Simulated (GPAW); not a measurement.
Runs of GPAW 26.7.0 on GaAs. It takes space group F-43m (No. 216, cubic). Conventional cell: a = 5.654 Å, b = 5.654 Å, c = 5.654 Å, α = 90.00°, β = 90.00°, γ = 90.00°. As (site symmetry -43m) has 4 Ga at 2.45 Å as nearest neighbours. Ga (site symmetry -43m) is surrounded by 4 As at 2.45 Å. 

| task | level | potentials or basis | cell | cutoff (eV) | smearing | optimizer | fmax | max steps | convergence | eigensolver | grid spacing | gap on the mesh (eV) | pressure (GPa) | relaxed volume (Å³/atom) |
| --- | --- | --- | --- | --- | --- | --- | --- | --- | --- | --- | --- | --- | --- | --- |
| relaxation of cell and atoms | PBE+D4 | GPAW PAW data sets (gpaw-data 1.2.1), pw | relaxed | 600 | fermi-dirac 0.05 eV | LBFGS | 0.02 eV/Å | 60 | density=1e-05 forces=0.0001 | - | - | (b) | 0.0 | 22.99 |
| relaxation of cell and atoms | BLYP+D4 | PAW data sets generated in the run's folder for this functional, pw | relaxed to 10 GPa | 600 | fermi-dirac 0.05 eV | LBFGS | 0.02 eV/Å | 100 | density=1e-05 forces=0.0001 | davidson | - | 1.15 | 9.9 | - |
| single point | PBE | GPAW PAW data sets (gpaw-data 1.2.1), pw | as given | 600 | gaussian 0.026 eV | - | - | - | - | - | - | 0.59 | 4.3 | - |
| relaxation of cell and atoms | RPBE+D3(BJ) | the program's PAW data sets (release 1.2.1) made for this functional, pw | relaxed | 600 | fermi-dirac 0.05 eV | BFGS | 0.02 eV/Å | 40 | density=1e-05 forces=0.0001 | - | - | (a) | 0.0 | 21.19 |
| band structure | PBE | GPAW PAW data sets (gpaw-data 1.2.1), fd | as given | - | fermi-dirac 0.05 eV | - | - | - | - | - | 0.2 Å | 0.59 | - | - |
| single point | PBE | GPAW PAW data sets (gpaw-data 1.2.1), pw | as given | 600 | gaussian 0.018 eV | - | - | - | - | - | - | 0.59 | 4.3 | - |
| single point | PBE | GPAW PAW data sets (gpaw-data 1.2.1), pw | as given | 600 | gaussian 0.016 eV | - | - | - | - | - | - | 0.59 | 4.3 | - |

Alike in all rows: no spin polarisation; k mesh 8 × 8 × 8.

Estimate the missing entries.

(a) 1.21; (b) 0.45.

Caveats: the real-space grid changes only in steps as the cell moves (some runs); the real-space grid adds noise to forces (some runs).

A k mesh can miss the band edges, and the runs leave out spin-orbit coupling on As, Ga.

Wall time of the runs with 2 atoms in the input: PBE single point (3 runs), 10 s each; RPBE+D3(BJ) cell relaxation, 40 s; PBE+D4 cell relaxation, 52 s; PBE band structure, 56 s; BLYP+D4 cell relaxation, 67 s. They ran on one thread of Arm Neoverse V1 or Arm Neoverse V2. This isn't a like-for-like benchmark. The hosts were shared with other jobs.
